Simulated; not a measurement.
Pd3Au: how the energy converges with the cutoff

Pd3Au, Pm-3m, a = 3.968 Å. The structure is a Materials Project entry; whether it is the stable form wasn't checked. The program: PBE, PAW, cutoff varied, Γ-centred 10×10×10 mesh on 4 atoms, Gaussian smearing 0.10 eV; no spin polarisation. Single points at one geometry, the cutoff alone changed; ΔE is the energy at zero smearing over the run at 600 eV. The runs up to 350 eV lie under the cutoff recommended for these PAW datasets.

```tsv
cutoff (eV)	ΔE (meV/atom)
200	11449.77
250	1643.40
300	166.26
350	11.04
420	2.31
500	?
```

Assume ΔE falls exponentially with the cutoff, fit y = ln ΔE against x, the cutoff in eV, to the other rows, and predict the missing value.

y = 9.346, 7.405, 5.114, 2.402, 0.837. Means x = 304.0, y = 5.0208; Σ(Δx)² = 29320, ΣΔxΔy = -1185; the slope is their ratio. y = 17.30 − 0.04041 x, a factor of ten per 57 eV. At 500 eV this gives ΔE = 0.05 meV/atom. The run gave 0.38, a ratio of 0.13. Between neighbouring rows the decay runs from a factor of ten per 42 eV to one per 103 eV, so one exponential is only a rough guide.

Run times: 7 of the runs behind this (PBE single point; inputs of 4 atoms) needed 0.88 to 2.7 s of wall time each (median 1.7 s), on 2 threads (processor not recorded). The program was a development build.
